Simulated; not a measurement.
## Response of EuP to small distortions

```
Eu P
1.0
     0.00000    2.95807    2.95807
     2.95807    0.00000    2.95807
     2.95807    2.95807    0.00000
Eu P
1 1
Direct
  0.00000 0.00000 0.00000
  0.50000 0.50000 0.50000
```

Atom numbers follow the list: Eu1, P2.

Structure from Materials Project entry mp-20300 (possibly hypothetical), not relaxed further.

Semilocal functionals without a Hubbard term describe localised f shells poorly; where the shell is localised, the real material differs.

The magnetic state is the one reached from the start moments; no search over orders was made, so it needn't be the ground state.

Spin–orbit coupling is left out, though it moves levels of the heavy atoms by tenths of an eV or more.

Level of theory: DFT, PBEsol, all-electron PAW with datasets made for the crystal, scalar-relativistic.

The runs use a Γ-centred 10×10×10 k mesh, Fermi–Dirac smearing of 0.05 eV, cutoff 280 eV (chosen by the program for this cell), spin-polarised from start moments Eu1 7 μB.

The unchanged cell is at -4.29 GPa.

In a metal, stresses and small energies carry noise from the k mesh.

x, y and z are the Cartesian axes of the cell as listed; fractional coordinates follow a strain, and an engineering shear is twice the off-diagonal strain component.

**Question.** One change gave: energy change +1 meV/atom; stress change (xx, yy, zz, yz, xz, xy) 0.01, 0.01, 0.00, 0.00, 0.00, 0.65 GPa, compression positive; moment 6.23 → 6.24 μB. Which change was it?
A. z strained by +2 % at fixed volume
B. xy engineering shear strain of -3 %
C. atom 2 (P) moved by (0.0693, 0.0693, 0.0693) Å

**Answer.** B. For z strained by +2 % at fixed volume: energy change +5 meV/atom; stress change (xx, yy, zz, yz, xz, xy) 1.05, 1.05, -1.77, 0.00, 0.00, 0.00 GPa, compression positive; moment 6.23 → 6.24 μB. For atom 2 (P) moved by (0.0693, 0.0693, 0.0693) Å: energy change +13 meV/atom; stress change (xx, yy, zz, yz, xz, xy) 0.22, 0.22, 0.22, -0.08, -0.08, -0.08 GPa, compression positive; change of the force on P2 (-0.244, -0.244, -0.244) eV/Å; moment 6.23 → 6.22 μB.

**Question.** What force constant does this one finite step give for P2 along its displacement (all its periodic images move with it)?

**Answer.** k = −ΔF·u/|u|² = 3.52 eV/Å², so the force pulls the atom back.

Time and hardware: 4 timed runs behind this (inputs of 2 atoms) needed 33 s to 1.9 min of wall time each, on one thread of Arm Neoverse V1 (where recorded). Launch command of the longest: `dft run input.yaml --threads 1 --pin off --max-ram 3072MiB --backend cpu --events-out ev --progress --plain --runs-dir out`. Some hosts were shared with other jobs. The program was a development build.
